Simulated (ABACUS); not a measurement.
# TlBr (Pm-3m) in ABACUS: a series of runs

The runs below take TlBr through single point, relaxation of cell and atoms, with PBE.

Everything below comes from runs of ABACUS 3.10.1. Logs are shortened: lines on timing, memory, paths and dates and some standing lists are left out, and cuts for length are marked.

## (1) The crystal as given

It takes space group Pm-3m (No. 221, cubic). Conventional cell: a = 3.980 Å, b = 3.980 Å, c = 3.980 Å, α = 90.00°, β = 90.00°, γ = 90.00°. Tl (site symmetry m-3m) is surrounded by 8 Br at 3.45 Å. Br (site symmetry m-3m) has 8 Tl at 3.45 Å as nearest neighbours.

## (2) Single point, PBE

Input file INPUT:

```
INPUT_PARAMETERS
suffix              TlBr
calculation         scf
basis_type          lcao
pseudo_dir          ./
orbital_dir         ./
latname             sc
symmetry            1
dft_functional      pbe
ecutwfc             100
pseudo_rcut         10
nspin               1
nbands              20
ks_solver           genelpa
smearing_method     fd
smearing_sigma      0.00367493
scf_thr             1e-07
scf_nmax            100
mixing_type         broyden
mixing_beta         0.7
cal_force           1
cal_stress          1
out_mul             1
out_chg             1
out_pot             2
out_elf             1
```

Input file STRU:

```
ATOMIC_SPECIES
Tl 204.3800 Tl.upf
Br 79.9040 Br.upf

NUMERICAL_ORBITAL
Tl_confined-atom_8au_3s3p3d1f.orb
Br_confined-atom_7au_3s3p2d1f.orb

LATTICE_CONSTANT
7.5211099760

ATOMIC_POSITIONS
Direct

Tl
0.0
1
0.0000000000 0.0000000000 0.0000000000 1 1 1

Br
0.0
1
0.5000000000 0.5000000000 0.5000000000 1 1 1
```

Input file KPT:

```
K_POINTS
0
Gamma
6 6 6 0 0 0
```

Potentials or basis: unnamed-code NC PBE, TZDP LCAO (the cutoffs set its grid).

Command:

```sh
$ OMP_NUM_THREADS=1 mpirun -np 4 abacus > log
```

running log:

```text
[... set-up lines left out ...]
 LCAO ALGORITHM --------------- ION=   1  ELEC=   1--------------------------------

 Density error is 0.0472273744885
----------------------------------------------------------
     Energy           Rydberg                 eV
----------------------------------------------------------
 E_KohnSham     -185.9159283644      -2529.5159747161
 E_Harris       -186.3722699425      -2535.7248204127
 E_Fermi        0.4520399814         6.1503194703
----------------------------------------------------------

 LCAO ALGORITHM --------------- ION=   1  ELEC=   2--------------------------------

 Density error is 0.0187391614729
----------------------------------------------------------
     Energy           Rydberg                 eV
----------------------------------------------------------
 E_KohnSham     -185.9310909928      -2529.7222728588
 E_Harris       -185.9028543620      -2529.3380937873
 E_Fermi        0.4675586804         6.3614622028
----------------------------------------------------------

 LCAO ALGORITHM --------------- ION=   1  ELEC=   3--------------------------------

 Density error is 0.00809425953486
----------------------------------------------------------
     Energy           Rydberg                 eV
----------------------------------------------------------
 E_KohnSham     -185.9315979876      -2529.7291708765
 E_Harris       -185.9509700628      -2529.9927414812
 E_Fermi        0.4638031459         6.3103655345
----------------------------------------------------------
[... 36 lines left out ...]
 Density error is 7.30012491954e-07
----------------------------------------------------------
     Energy           Rydberg                 eV
----------------------------------------------------------
 E_KohnSham     -185.9316145493      -2529.7293962098
 E_Harris       -185.9316100203      -2529.7293345906
 E_Fermi        0.4656994961         6.3361667021
----------------------------------------------------------

 LCAO ALGORITHM --------------- ION=   1  ELEC=   8--------------------------------

 Density error is 4.23926756926e-07
----------------------------------------------------------
     Energy           Rydberg                 eV
----------------------------------------------------------
 E_KohnSham     -185.9316145493      -2529.7293962098
 E_Harris       -185.9316178429      -2529.7294410219
 E_Fermi        0.4656986116         6.3361546684
----------------------------------------------------------

 LCAO ALGORITHM --------------- ION=   1  ELEC=   9--------------------------------

 Density error is 5.2742820975e-09
----------------------------------------------------------
     Energy           Rydberg                 eV
----------------------------------------------------------
 E_KohnSham     -185.9316145493      -2529.7293962098
 E_KS(sigma->0) -185.9316145493      -2529.7293962097
 E_Harris       -185.9316144947      -2529.7293954669
 E_band         -2.7752982992        -37.7598705183
 E_one_elec     -30.2078612396       -410.9990372519
 E_Hartree      28.2091375596        383.8050064766
 E_xc           -82.2878943845       -1119.5842400517
 E_Ewald        -101.6449964847      -1382.9511253825
 E_entropy(-TS) -0.0000000000        -0.0000000003
 E_descf        0.0000000000         0.0000000000
 E_exx          0.0000000000         0.0000000000
 E_Fermi        0.4656989861         6.3361597632
----------------------------------------------------------

 charge density convergence is achieved
 final etot is -2529.7293962 eV
 EFERMI = 6.3361597632 eV
The vacuum level is 7.1907960986 eV

 STATE ENERGY(eV) AND OCCUPATIONS    NSPIN == 1
 1/20 kpoint (Cartesian) = 0.0000 0.0000 0.0000 (1797 pws)
       1       -8.37160     0.00925926
       2       -4.78487     0.00925926
       3       -4.78487     0.00925926
       4       -4.60772     0.00925926
       5       -4.60772     0.00925926
       6       -4.60772     0.00925926
[... 12 lines left out ...]
      19        18.8132        0.00000
      20        21.4133        0.00000

 2/20 kpoint (Cartesian) = 0.16667 0.0000 0.0000 (1798 pws)
       1       -8.31590      0.0555556
       2       -4.78228      0.0555556
       3       -4.75179      0.0555556
       4       -4.62299      0.0555556
       5       -4.62299      0.0555556
       6       -4.60637      0.0555556
[... 12 lines left out ...]
      19        18.6437        0.00000
[... 68 lines left out ...]
 6/20 kpoint (Cartesian) = 0.33333 0.16667 0.0000 (1807 pws)
       1       -8.16420       0.222222
       2       -4.75493       0.222222
       3       -4.67066       0.222222
       4       -4.64981       0.222222
       5       -4.64829       0.222222
       6       -4.61659       0.222222
[... 12 lines left out ...]
      19        19.6212        0.00000
      20        20.0253        0.00000

[... levels at 14 further k points ...]

 correction force for each atom along direction 1 is -2.21782e-14
 correction force for each atom along direction 2 is -1.98837e-15
 correction force for each atom along direction 3 is 2.31767e-14
------------------------------------------------------------------------------------------
 TOTAL-FORCE (eV/Angstrom)
------------------------------------------------------------------------------------------
                       Tl1         0.0000000000         0.0000000000         0.0000000000
                       Br1         0.0000000000         0.0000000000         0.0000000000
------------------------------------------------------------------------------------------

----------------------------------------------------------------
 TOTAL-STRESS (KBAR)
----------------------------------------------------------------
         5.8013595176        -0.0000000000        -0.0000000000
        -0.0000000000         5.8013595176         0.0000000000
        -0.0000000000        -0.0000000000         5.8013595176
----------------------------------------------------------------
 TOTAL-PRESSURE: 5.801360 KBAR

 --------------------------------------------
 !FINAL_ETOT_IS -2529.7293962098497104 eV
 --------------------------------------------
```

stdout:

```text
[... set-up lines left out ...]
 Self-consistent calculations for electrons
 ---------------------------------------------------------
 SPIN    KPOINTS         PROCESSORS  THREADS     NBASE
 1       20              4           4           63
[... 24 lines left out ...]
 TOTAL-STRESS (KBAR)
----------------------------------------------------------------
         5.8013595176        -0.0000000000        -0.0000000000
        -0.0000000000         5.8013595176         0.0000000000
        -0.0000000000        -0.0000000000         5.8013595176
----------------------------------------------------------------
 TOTAL-PRESSURE: 5.801360 KBAR
```

mulliken.txt:

```text
 0
CALCULATE THE MULLIkEN ANALYSIS FOR EACH ATOM
 Total charge:	20
Decomposed Mulliken populations
0                             Zeta of Tl              Spin 1
s                                      0              1.9540
[... 85 lines left out ...]
SUM OVER M+Zeta                                       0.0348

fz^3                                   0              0.0014
fxz^2                                  0              0.0016
fyz^2                                  0              0.0000
fzx^2-zy^2                             0              0.0002
fxyz                                   0              0.0069
fx^3-3*xy^2                            0              0.0070
f3yx^2-y^3                             0              0.0026
SUM OVER M                                            0.0197
SUM OVER M+Zeta                                       0.0197

SUM OVER M+Zeta+L                                     7.0354

Total Charge on atom:                 Br              7.0354
```

Run time: 4 s. Hardware: 4 MPI ranks of Intel Xeon 6975P-C (Granite Rapids), shared host; peak memory 0.52 GiB.

What came out:

| Quantity | Value |
| --- | --- |
| Free energy | -2529.7294 eV |
| Pressure | 0.6 GPa |
| Band gap on the k mesh | 1.91 eV, direct |
| Mulliken charges | Tl +0.04; Br -0.04 e |

Levels at points of the mesh, in eV from the valence-band top:
| k point | band 6 | band 7 | band 8 | band 9 | band 10 | band 11 | band 12 | band 13 | band 14 | band 15 |
| --- | --- | --- | --- | --- | --- | --- | --- | --- | --- | --- |
| (0.00, 0.00, 0.00) | -9.97 | -4.68 | -1.32 | -1.32 | -1.32 | 7.02 | 7.02 | 7.21 | 7.21 | 7.21 |
| (0.50, 0.00, 0.00) | -9.97 | -5.56 | -0.82 | -0.82 | 0.00 | 1.91 | 5.75 | 5.75 | 8.09 | 10.36 |
| (0.50, 0.50, 0.00) | -9.92 | -3.79 | -2.87 | -2.87 | -0.74 | 4.85 | 4.85 | 7.36 | 7.72 | 10.34 |
| (0.50, 0.50, 0.50) | -9.92 | -2.79 | -1.93 | -1.93 | -1.93 | 2.12 | 2.12 | 2.12 | 12.85 | 12.85 |

Caveat: the atomic orbitals were generated for these runs and aren't a published set; Mulliken charges move with the basis; spin-orbit coupling is left out, which as a rule narrows the gap of such compounds by several tenths of an eV; the basis of atomic orbitals isn't converged, which shifts pressures, moduli and gaps. A k mesh can miss the band edges.

## (3) Relaxation of cell and atoms, PBE

Input file run_abacus.py:

```python
"""Relaxation by an ASE optimiser with ABACUS as a small file-based calculator."""
import re
import subprocess
import numpy as np
from ase.calculators.calculator import Calculator, all_changes
from ase.filters import FrechetCellFilter
from ase.io import read
from ase.optimize import BFGS
from ase.stress import full_3x3_to_voigt_6_stress
from ase.units import Bohr, GPa

atoms = read("TlBr.cif")
atoms = atoms[(-atoms.numbers).argsort(kind="stable")]  # ABACUS lists atoms element by element
pseudo = {'Tl': 'Tl.upf', 'Br': 'Br.upf'}
orbital = {'Tl': 'Tl_confined-atom_8au_3s3p3d1f.orb', 'Br': 'Br_confined-atom_7au_3s3p2d1f.orb'}
magmoms = None
kmesh = [6, 6, 6]
params = {
    'suffix': 'TlBr',
    'calculation': 'scf',
    'basis_type': 'lcao',
    'pseudo_dir': './',
    'orbital_dir': './',
    'symmetry': 1,
    'dft_functional': 'pbe',
    'ecutwfc': 100,
    'pseudo_rcut': 10,
    'nspin': 1,
    'nbands': 14,
    'ks_solver': 'genelpa',
    'smearing_method': 'fd',
    'smearing_sigma': 0.00367493,
    'scf_thr': 1e-07,
    'scf_nmax': 100,
    'mixing_type': 'broyden',
    'mixing_beta': 0.7,
    'cal_force': 1,
    'cal_stress': 1,
    'out_mul': 1,
}

def write_input(atoms):
    symbols = atoms.get_chemical_symbols()
    elements = list(dict.fromkeys(symbols))
    lines = ["ATOMIC_SPECIES"] + [f"{e} {atoms.get_masses()[symbols.index(e)]:.4f} {pseudo[e]}" for e in elements]
    if orbital:
        lines += ["", "NUMERICAL_ORBITAL"] + [orbital[e] for e in elements]
    lines += ["", "LATTICE_CONSTANT", f"{1 / Bohr:.10f}", "", "LATTICE_VECTORS"]
    lines += [" ".join(f"{x:.10f}" for x in v) for v in atoms.cell]
    lines += ["", "ATOMIC_POSITIONS", "Direct"]
    for e in elements:
        lines += ["", e, "0.0", str(symbols.count(e))]
        for i, p in enumerate(atoms.get_scaled_positions(wrap=False)):
            if symbols[i] == e:
                mag = "" if magmoms is None else " mag " + " ".join(str(x) for x in (magmoms[i] if isinstance(magmoms[i], list) else [magmoms[i]]))
                lines.append(" ".join(f"{x:.10f}" for x in p) + " 1 1 1" + mag)
    open("STRU", "w").write("\n".join(lines) + "\n")
    open("KPT", "w").write("K_POINTS\n0\nGamma\n%d %d %d 0 0 0\n" % tuple(kmesh))
    open("INPUT", "w").write("INPUT_PARAMETERS\n" + "".join(f"{k:<20s}{v}\n" for k, v in params.items()))

class Abacus(Calculator):
    implemented_properties = ["energy", "free_energy", "forces", "stress"]

    def calculate(self, atoms=None, properties=("energy",), system_changes=all_changes):
        super().calculate(atoms, properties, system_changes)
        write_input(self.atoms)
        subprocess.run(['mpirun', '-np', '4', 'abacus'], check=True)
        log = open("OUT.TlBr/running_scf.log").read()
        if "charge density convergence is achieved" not in log:
            raise RuntimeError("SCF not converged")
        rows = lambda title, n: np.array([l.split()[-3:] for l in log.split(title)[-1].split("\n")[2:2 + n]], float)
        energy = float(re.findall(r"FINAL_ETOT_IS (\S+)", log)[-1])
        stress = -rows("TOTAL-STRESS", 3) / 10 * GPa  # ABACUS prints kbar, compression positive
        self.results = dict(energy=energy, free_energy=energy, forces=rows("TOTAL-FORCE", len(self.atoms)), stress=full_3x3_to_voigt_6_stress(stress))

atoms.calc = Abacus()
opt = BFGS(FrechetCellFilter(atoms), logfile="opt.log", trajectory="relax.traj")
print("optimiser converged:", opt.run(fmax=0.02, steps=60))
```

Input file TlBr.cif:

```cif
data_TlBr
_cell_length_a 3.98000000
_cell_length_b 3.98000000
_cell_length_c 3.98000000
_cell_angle_alpha 90.00000000
_cell_angle_beta 90.00000000
_cell_angle_gamma 90.00000000
_space_group_name_H-M_alt 'P1'
_space_group_name_Hall 'P 1'
_space_group_IT_number 1
loop_
_space_group_symop_operation_xyz
'x,y,z'
loop_
_atom_site_label
_atom_site_type_symbol
_atom_site_symmetry_multiplicity
_atom_site_Wyckoff_symbol
_atom_site_fract_x
_atom_site_fract_y
_atom_site_fract_z
_atom_site_occupancy
Tl1 Tl 1 a 0.0000000000 0.0000000000 0.0000000000 1
Br1 Br 1 a 0.5000000000 0.5000000000 0.5000000000 1
```

Potentials or basis: unnamed-code NC PBE, TZDP LCAO (the cutoffs set its grid).

Command:

```sh
$ OMP_NUM_THREADS=1 python run_abacus.py > log
```

running log:

```text
[... set-up lines left out ...]
 LCAO ALGORITHM --------------- ION=   1  ELEC=   1--------------------------------

 Density error is 0.0484530572667
----------------------------------------------------------
     Energy           Rydberg                 eV
----------------------------------------------------------
 E_KohnSham     -185.9153082374      -2529.5075374544
 E_Harris       -186.3783143057      -2535.8070581928
 E_Fermi        0.4417159595         6.0098539464
----------------------------------------------------------
[... 80 lines left out ...]
 Density error is 2.34224957997e-09
----------------------------------------------------------
     Energy           Rydberg                 eV
----------------------------------------------------------
 E_KohnSham     -185.9318102096      -2529.7320583045
[... 117 lines left out ...]
 correction force for each atom along direction 2 is -2.21988e-15
 correction force for each atom along direction 3 is -8.16703e-15
------------------------------------------------------------------------------------------
 TOTAL-FORCE (eV/Angstrom)
------------------------------------------------------------------------------------------
                       Tl1         0.0000000000         0.0000000000         0.0000000000
                       Br1         0.0000000000         0.0000000000         0.0000000000
------------------------------------------------------------------------------------------

----------------------------------------------------------------
 TOTAL-STRESS (KBAR)
----------------------------------------------------------------
         0.2771488207        -0.0000000000         0.0000000000
        -0.0000000000         0.2771488207        -0.0000000000
        -0.0000000000        -0.0000000000         0.2771488207
----------------------------------------------------------------
 TOTAL-PRESSURE: 0.277149 KBAR

 --------------------------------------------
 !FINAL_ETOT_IS -2529.7320583044747764 eV
 --------------------------------------------
```

INPUT:

```text
INPUT_PARAMETERS
suffix              TlBr
calculation         scf
basis_type          lcao
pseudo_dir          ./
orbital_dir         ./
symmetry            1
dft_functional      pbe
ecutwfc             100
pseudo_rcut         10
nspin               1
nbands              14
ks_solver           genelpa
smearing_method     fd
smearing_sigma      0.00367493
scf_thr             1e-07
scf_nmax            100
mixing_type         broyden
mixing_beta         0.7
cal_force           1
cal_stress          1
out_mul             1
```

It took 12 s on 4 MPI ranks of Intel Xeon 6975P-C (Granite Rapids), shared host; peak memory 0.52 GiB.

Results:

| Property | Result |
| --- | --- |
| Free energy | -2529.7321 eV |
| Relaxed volume | 32.25 Å³/atom |
| Relaxed cell | a = 4.010 Å, b = 4.010 Å, c = 4.010 Å, α = 90.00°, β = 90.00°, γ = 90.00° |
| Space group after relaxing (to 0.05 Å) | Pm-3m (No. 221) |
| Energy gained by relaxing | 1.3 meV/atom |
| Ionic steps | 3 |
| Pressure after relaxing | 0.0 GPa |
| Band gap on the k mesh | 1.97 eV, direct |
| Mulliken charges | Tl +0.05; Br -0.05 e |

The path:
```
step  energy change (eV)  largest force (eV/Å)  pressure (GPa)  volume (Å³)
   1              0.0000                0.0000            0.58        63.04
   2             -0.0005                0.0000            0.52        63.20
   3             -0.0027                0.0000            0.03        64.50
```

Final structure:
```
Tl Br
1.0
     4.01029    0.00000    0.00000
     0.00000    4.01029    0.00000
     0.00000    0.00000    4.01029
Tl Br
1 1
Cartesian
  0.0000 0.0000 0.0000
  2.0051 2.0051 2.0051
```

Caveat: the atomic orbitals were generated for these runs and aren't a published set; Mulliken charges move with the basis; spin-orbit coupling is left out, which as a rule narrows the gap of such compounds by several tenths of an eV; the basis of atomic orbitals isn't converged, which shifts pressures, moduli and gaps.
